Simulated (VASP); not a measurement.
Runs of VASP 6.6.1 on In2Au. It takes space group Fm-3m (No. 225, cubic). Conventional cell: a = 6.502 Å, b = 6.502 Å, c = 6.502 Å, α = 90.00°, β = 90.00°, γ = 90.00°. Au (site symmetry m-3m) has 8 In at 2.82 Å as nearest neighbours. In (site symmetry -43m) is surrounded by 4 Au at 2.82 Å. 

```tsv
task	potentials or basis	cell	cutoff (eV)	smearing	gap on the mesh (eV)	pressure (GPa)	relaxed volume (Å³/atom)
relaxation of cell and atoms	VASP PAW PBE potentials, release 64 (Au_sv_GW, In_d_GW)	relaxed	680	fermi-dirac 0.05 eV	none	0.0	25.09
relaxation of cell and atoms	VASP PAW PBE potentials, release 64 (Au_GW, In_d_GW)	relaxed	630	fermi-dirac 0.05 eV	none	0.0	25.06
relaxation of cell and atoms	VASP PAW PBE potentials, release 64 (Au, In)	relaxed	580	fermi-dirac 0.05 eV	none	0.0	25.06
single point	VASP PAW PBE potentials, release 64 (Au, In_d)	as given	520	gaussian 0.012 eV	none	(a)	-
band structure	VASP PAW PBE potentials, release 64 (Au, In)	as given	500	fermi-dirac 0.05 eV	-	5.9	-
```

Alike in all rows: level PBE; no spin polarisation; k mesh 7 × 7 × 7.

Problem. Fill in the values left out.

Solution. (a) 5.5.

Caveats: spin-orbit coupling is left out, which moves the levels of the heavy elements (some runs).

A k mesh can miss the band edges, and the runs leave out spin-orbit coupling on Au, In.

A gap of «none» marks a metal or a gap under the smearing width.

The runs don't all hold the same shells in valence.

Wall times with 3 atoms in the input: PBE single point, 1.8 min on one MPI rank of AMD EPYC 7571; PBE band structure, 2.8 min on one MPI rank of Intel Xeon Platinum 8259CL (Skylake/Cascade Lake); PBE cell relaxation (3 runs), 92 s to 10 min each on one MPI rank of Intel Xeon Platinum 8259CL (Skylake/Cascade Lake). Launch command: `mpirun -np 1 vasp_std > vasp.out`. This isn't a like-for-like benchmark. The hosts were shared with other jobs, which can slow a run.
